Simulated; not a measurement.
LiF with an F vacancy: Gradients around a point defect

Defect: an F vacancy, cell charge +1, 53 atoms; a supercell of LiF (rock salt type, Fm-3m) built from a COD entry, with all atoms left at the host's positions.

```cif
data_Li27F26
_symmetry_space_group_name_H-M 'Fm-3m'
_symmetry_Int_Tables_number 225
_cell_length_a 12.0840
_cell_length_b 12.0840
_cell_length_c 12.0840
_cell_angle_alpha 90.000
_cell_angle_beta 90.000
_cell_angle_gamma 90.000
loop_
_atom_site_label
_atom_site_type_symbol
_atom_site_symmetry_multiplicity
_atom_site_Wyckoff_symbol
_atom_site_fract_x
_atom_site_fract_y
_atom_site_fract_z
Li1 Li 32 f 0.3333 0.8333 0.8333
Li2 Li 24 e 0.5000 0.0000 0.8333
Li6 Li 48 h 0.8333 0.1667 0.0000
Li27 Li 4 a 0.0000 0.5000 0.5000
F28 F 48 i 0.6667 0.1667 0.0000
F31 F 32 f 0.8333 0.1667 0.1667
F41 F 24 e 0.0000 0.5000 0.3333
```

One atom of each set is listed; the run and its k-mesh use a cell of 53 atoms with edges of 8.54, 8.54, 8.54 Å.

The vacancy sits at fractional position (0.5000, 0.0000, 0.0000).

Computed with an electronic-structure code: DFT, PBE, plane waves and PAW, scalar-relativistic, 420 eV cutoff, Γ-centred 3×3×3 k-points, Fermi–Dirac smearing 0.01 eV, cell charge +1.

C_Q = eQV_zz/h, which is 24.18 MHz for Q = 1 b and V_zz = 10²¹ V/m²; η = (V_xx − V_yy)/V_zz.

Moments used: Q(7Li) = -40.10 mb. A dash for C_Q marks nuclei without such a moment.

(1) What gradients do the nuclei at and around the defect feel?

Answers

(1) The run is not spin-polarised.

```csv
site,atoms alike,distance (Å),V_zz (10²¹ V/m²),η,C_Q (MHz)
Li2,6,2.01,0.25,0.00,-0.241
F28,12,2.85,2.36,0.05,–
Li1,8,3.49,0.010,0.00,-0.010
F41,6,4.03,0.30,0.00,–
Li6,12,4.50,-0.025,0.01,0.024
F31,8,4.93,-0.35,0.00,–
Li27,1,6.04,0.00,–,0
```

In the pure host every site is cubic and has no gradient, so all of these come from the defect and its images; values under about 0.05 can also be numerical noise.

The defect repeats with the cell of 53 atoms, so it feels its images. Li6, F31 and Li27 lie about as near to a second image as to the first, so V_zz and η there (zeros too) aren't those beside a lone defect. A uniform background compensates the cell's charge. The neighbours have not yet relaxed around the defect (largest force 1.5 eV/Å), and relaxing can change the values around it severalfold.

The run took 77 s of wall time (77 s of CPU time) and 0.97 GiB at its peak, on 1 thread of Arm Neoverse V1 (aarch64; 8 cores open to the job, memory cap 3.0 GiB, no GPU), a shared host with a load of 1.6 a core.
